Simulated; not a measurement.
**EuZnGe**

The computed numbers are results of PBE+U (U_eff = 6 eV on Eu 4f), scalar-relativistic (collinear spin) in a plane-wave PAW code at 420 eV, 6×6×4 k-mesh, Gaussian smearing of 0.05 eV; PAW files: the program's generated set soft_2.

```
Eu Ge Zn
1.0
     4.35899    0.00000    0.00000
    -2.17950    3.77500    0.00000
     0.00000    0.00000    8.76941
Eu Ge Zn
2 2 2
Direct
  0.00000 0.00000 0.50000
  0.00000 0.00000 0.00000
  0.66667 0.33333 0.25000
  0.33333 0.66667 0.75000
  0.66667 0.33333 0.75000
  0.33333 0.66667 0.25000
```

The chain of runs began from a structure of the Materials Project database, expanded in volume; all values here are this work's own. Such entries can be computed or ordered models and not known phases.

The geometry is fixed. Moments are started on Eu in several ways. Signs follow the order of those atoms.

The starts:
- ferromagnetic
- no spin polarisation
- antiferromagnetic in the cell, signs +-

(1) Which start ends lowest?

Answer:

(1) Lowest, alike within 0.5 meV/atom: ferromagnetic; antiferromagnetic in the cell, signs +-.

| start | largest typed moment (μB) | ΔE (meV/atom) | gap on the mesh (eV) | P (GPa) | final spin moments (μB) |
| --- | --- | --- | --- | --- | --- |
| ferromagnetic | 7.63* | 0.0 | metal | 0.0 | Eu 6.93 |
| no spin polarisation | 0.00 | 2721.0 | metal | -7.1 | none |
| antiferromagnetic in the cell, signs +- | 7.00* | 0.1 | metal | 0.0 | Eu 6.95, -6.95 |

A star marks runs that didn't start from the typed moments alone: they went on from the state of an earlier run.

One antiparallel order alone stands against the parallel one, so the ranking is far from complete.

The row without spin polarisation prices the pairing of the open shell's electrons, in one of several fillings that the shell can take under U, not a magnetic ordering energy.

Only orders that fit these small cells were tried, so the real crystal's order may be another.

Spin–orbit coupling is left out. Site moments are of spin, integrated over atomic spheres.

Both magnetic solutions carry Eu spin moments of 6.93 to 6.95 μB, as expected for divalent Eu with a half-filled 4f shell. Reversing alternate Eu layers changes the energy by only 0.1 meV/atom and leaves the pressure unchanged. The compact 4f orbitals overlap little with their neighbours, so the moments couple only indirectly, through polarisation of the valence and conduction states. Since each Eu layer is ferromagnetic in both arrangements, the near-degeneracy concerns coupling between layers and says nothing about the strength or sign of the coupling within them.

Divalent Eu also leaves the Zn–Ge network with a formally closed octet, so the metallic result probably reflects overlap between Ge p-derived valence states and Eu d or Zn s conduction states rather than an electron excess. Semilocal exchange-correlation tends to exaggerate such overlap, and a semimetal or narrow-gap semiconductor therefore remains possible. The unpolarised state's pressure of -7.1 GPa suggests that suppressing the local moment favours a smaller cell, probably through altered 4f occupation and bonding.

Run times: 5 of the runs behind this (inputs of 6 atoms) took 8.6 to 54 s of wall time each (median 15 s), on 4 threads of Arm Neoverse V2. Among them: PBE+U single point (3 runs), 8.6 to 15 s each; PBE+U fixed-volume relaxation, 20 s. Launch command: `dft run input.yaml --threads 4 --pin off --max-ram 7168MiB --backend cpu --events-out ev --progress --plain --runs-dir out`. Each time covers all that its run computed. The hosts were shared, so the times are rough. The program was a development build.
